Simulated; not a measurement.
Starting structure of a cell relaxation (symmetry kept):

```cif
data_structure
_symmetry_space_group_name_H-M 'P-6m2'
_symmetry_Int_Tables_number 187
_cell_length_a 2.7703
_cell_length_b 2.7703
_cell_length_c 4.4441
_cell_angle_alpha 90.000
_cell_angle_beta 90.000
_cell_angle_gamma 120.000
_cell_volume 29.54
loop_
_atom_site_label
_atom_site_type_symbol
_atom_site_symmetry_multiplicity
_atom_site_Wyckoff_symbol
_atom_site_fract_x
_atom_site_fract_y
_atom_site_fract_z
_atom_site_occupancy
Mo1 Mo 1 e 0.66667 0.33333 0.00000 1
Ru1 Ru 1 d 0.33333 0.66667 0.50000 1
```

All numbers below come from DFT PBE+D3(BJ), scalar-relativistic, plane waves, PAW.

Plane waves to 420 eV, a k mesh through Γ of 18×18×10 on the computed 2-atom cell and Gaussian smearing (0.10 eV); no spin polarisation.

Problem. What does it relax to?

Solution. The volume goes down by 0.39 Å³/atom to 14.38 Å³/atom, and the energy falls by 9.3 meV/atom. Final structure:
```cif
data_structure
_symmetry_space_group_name_H-M 'P 1'
_symmetry_Int_Tables_number 1
_cell_length_a 2.7449
_cell_length_b 2.7449
_cell_length_c 4.4062
_cell_angle_alpha 90.000
_cell_angle_beta 90.000
_cell_angle_gamma 120.000
_cell_volume 28.75
loop_
_atom_site_label
_atom_site_type_symbol
_atom_site_fract_x
_atom_site_fract_y
_atom_site_fract_z
_atom_site_occupancy
Mo1 Mo 0.66667 0.33333 0.00000 1
Ru1 Ru 0.33333 0.66667 0.50000 1
```

Course of the relaxation (steps run on the plane waves of an earlier cell, and the basis is chosen afresh near the end, so energy and pressure can step there; trial steps that raised the energy were taken back; energies are free energies):

```
step E − E_final (meV/atom) P (GPa) V (Å³/atom)
   1                     9.3    -7.47        14.77
   2                    26.0    14.25        13.76
   3                    -0.1    -0.59        14.41
   4                    -0.2     0.03        14.38
   5                     0.0     0.04        14.38
```

Cost: 1 run of about 0.49 core-minutes, on Intel Xeon 6975P-C (Granite Rapids) (shared hosts).